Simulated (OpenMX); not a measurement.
AlP:

```
P Al
1.0
     0.00000    2.72550    2.72550
     2.72550    0.00000    2.72550
     2.72550    2.72550    0.00000
P Al
1 1
Direct
  0.76755 0.74862 0.73092
  0.00388 0.99124 0.99849
```

The cell isn't the ideal one: atoms moved at random, drawn with an rms of 0.05 Å.

Base run:

```yaml
Program: OpenMX 3.8.5
Functional: PBE
Potentials_or_basis: OpenMX 2013 PBE set, P7.0-s2p2d1f1, Al7.0-s2p2d1, grid cutoff 260 Ry
k_mesh: 11 × 11 × 11
Occupations: fermi-dirac, width 0.05 eV
Spin: no spin polarisation
```

Its results: band gap on the k mesh 1.53 eV, indirect (least direct gap 3.34 eV); pressure 3.5 GPa; largest force 0.727 eV/Å.

**Question.** The run is repeated on the same cell with these changes: k mesh from 11 × 11 × 11 to 5 × 5 × 5. What comes out?

**Answer.** Band gap on the k mesh 1.70 eV, indirect (least direct gap 3.34 eV); pressure 3.7 GPa; largest force 0.729 eV/Å.

Caveats: an odd mesh through Γ misses points on the zone boundary, where band edges often lie; the basis of atomic orbitals isn't converged, which shifts pressures, moduli and gaps.

Timing: of two timed runs behind this (PBE single point; inputs of 2 atoms), the shorter took 32 s of wall time and the longer 53 s, on one thread of Arm Neoverse V2. Launch command: `openmx AlP.dat -nt 1 > AlP.std`. The hosts were shared with other jobs.
